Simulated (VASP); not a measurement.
# MP2 pressure from two volumes: hybrid orbitals in place of Hartree-Fock

Each of these inputs has this fault, where another one for the same material works. The last column compares the two results.

| Material | What happens |
|---|---|
| MgSe, Fm-3m (no. 225) | MP2 pressure 2.88 in place of 2.19 GPa |
| BaO, Fm-3m (no. 225) | MP2 pressure 3.29 in place of 1.52 GPa |
| NaH, Fm-3m (no. 225) | MP2 pressure -11.41 in place of -10.44 GPa |
| LiH, Fm-3m (no. 225) | little changes: MP2 pressure within 0.17 GPa |
| BeTe, F-43m (no. 216) | little changes: MP2 pressure within 0.5 GPa |

The input for MgSe that works:

INCAR.step1:
```
  ALGO = Normal
  EDIFF = 1E-7
  ENCUT = 200
  GGA = PE
  ISMEAR = 0
  LASPH = True
  LCHARG = False
  LREAL = False
  LWAVE = True
  PREC = Accurate
  SIGMA = 0.01
```

INCAR.step2:
```
  AEXX = 1.0
  AGGAC = 0.0
  ALDAC = 0.0
  ALGO = All
  EDIFF = 1E-6
  ENCUT = 200
  GGA = PE
  HFRCUT = -1
  ISMEAR = 0
  KPAR = 4
  LASPH = True
  LCHARG = False
  LHFCALC = True
  LREAL = False
  LWAVE = False
  PREC = Accurate
  PRECFOCK = Fast
  SIGMA = 0.01
```

INCAR.step3:
```
  ALGO = Normal
  EDIFF = 1E-6
  ENCUT = 200
  GGA = PE
  ISMEAR = 0
  LASPH = True
  LCHARG = False
  LREAL = False
  LWAVE = True
  PREC = Accurate
  SIGMA = 0.01
```

INCAR.step4:
```
  AEXX = 1.0
  AGGAC = 0.0
  ALDAC = 0.0
  ALGO = All
  EDIFF = 1E-7
  ENCUT = 200
  GGA = PE
  HFRCUT = -1
  ISMEAR = 0
  LASPH = True
  LCHARG = False
  LHFCALC = True
  LORBITALREAL = True
  LREAL = False
  LWAVE = True
  PREC = Accurate
  PRECFOCK = Fast
  SIGMA = 0.01
```

INCAR.step5, as INCAR.step4 but for:
```
- ALGO = All
- EDIFF = 1E-7
+ ALGO = Exact
+ EDIFF = 1E-8
+ NBANDS = 259
+ NELM = 1
```

INCAR.step6, as INCAR.step5 but for:
```
- ALGO = Exact
- HFRCUT = -1
- LWAVE = True
- NBANDS = 259
- NELM = 1
+ ALGO = ACFDTRK
+ KPAR = 2
+ LMP2LT = True
+ LWAVE = False
+ NBANDS = 260
+ NOMEGA = 6
```

INCAR.step11, as INCAR.step6 but for:
```
- ALGO = ACFDTRK
- KPAR = 2
- LMP2LT = True
- LWAVE = False
- NBANDS = 260
- NOMEGA = 6
+ ALGO = Exact
+ HFRCUT = -1
+ LWAVE = True
+ NBANDS = 283
+ NELM = 1
```

INCAR.step12, as INCAR.step11 but for:
```
- ALGO = Exact
- HFRCUT = -1
- LWAVE = True
- NBANDS = 283
- NELM = 1
+ ALGO = ACFDTRK
+ KPAR = 2
+ LMP2LT = True
+ LWAVE = False
+ NBANDS = 284
+ NOMEGA = 6
```

KPOINTS.step1:
```
Automatic mesh
0
Gamma
  4 4 4
  0 0 0
```

KPOINTS.step3:
```
Automatic mesh
0
Gamma
  2 2 2
  0 0 0
```

POSCAR.step1:
```
MgSe
1.0
    0.0000000000      2.6979678146      2.6979678146
    2.6979678146      0.0000000000      2.6979678146
    2.6979678146      2.6979678146      0.0000000000
Se Mg
1 1
Direct
    0.5000000000      0.5000000000      0.5000000000
    0.0000000000      0.0000000000      0.0000000000
```

POSCAR.step7:
```
MgSe
1.0
    0.0000000000      2.7524869036      2.7524869036
    2.7524869036      0.0000000000      2.7524869036
    2.7524869036      2.7524869036      0.0000000000
Se Mg
1 1
Direct
    0.5000000000      0.5000000000      0.5000000000
    0.0000000000      0.0000000000      0.0000000000
```

Commands (each step's output is kept before the next begins):
```
cat potpaw_PBE.64/Se_GW/POTCAR potpaw_PBE.64/Mg_GW/POTCAR > POTCAR
cp INCAR.step1 INCAR
cp KPOINTS.step1 KPOINTS
cp POSCAR.step1 POSCAR
mpirun -np 4 vasp_std > vasp.out
cp INCAR.step2 INCAR
mpirun -np 4 vasp_std > vasp.out
rm WAVECAR CHG
cp INCAR.step3 INCAR
cp KPOINTS.step3 KPOINTS
mpirun -np 4 vasp_std > vasp.out
cp INCAR.step4 INCAR
mpirun -np 4 vasp_std > vasp.out
cp INCAR.step5 INCAR
mpirun -np 4 vasp_std > vasp.out
cp INCAR.step6 INCAR
mpirun -np 4 vasp_std > vasp.out
rm WAVECAR CHG
cp INCAR.step1 INCAR
cp KPOINTS.step1 KPOINTS
cp POSCAR.step7 POSCAR
mpirun -np 4 vasp_std > vasp.out
cp INCAR.step2 INCAR
mpirun -np 4 vasp_std > vasp.out
rm WAVECAR CHG
cp INCAR.step3 INCAR
cp KPOINTS.step3 KPOINTS
mpirun -np 4 vasp_std > vasp.out
cp INCAR.step4 INCAR
mpirun -np 4 vasp_std > vasp.out
cp INCAR.step11 INCAR
mpirun -np 4 vasp_std > vasp.out
cp INCAR.step12 INCAR
mpirun -np 4 vasp_std > vasp.out
```

Changes against the working input:
```
(steps 4 and 5 and 10 and 11)
- AEXX = 1.0
- ALDAC = 0.0
- AGGAC = 0.0
+ AEXX = 0.25
```

The working inputs serve as the yardstick here. Their own meshes and cutoffs needn't be converged.

Time and hardware: 15 timed runs behind this (inputs of 2 atoms) took 28 s to 3 h of wall time each (median 5.6 min), on 4 to 8 MPI ranks of various AMD EPYC and Intel Xeon processors. The hosts were shared with other jobs, which can slow a run.
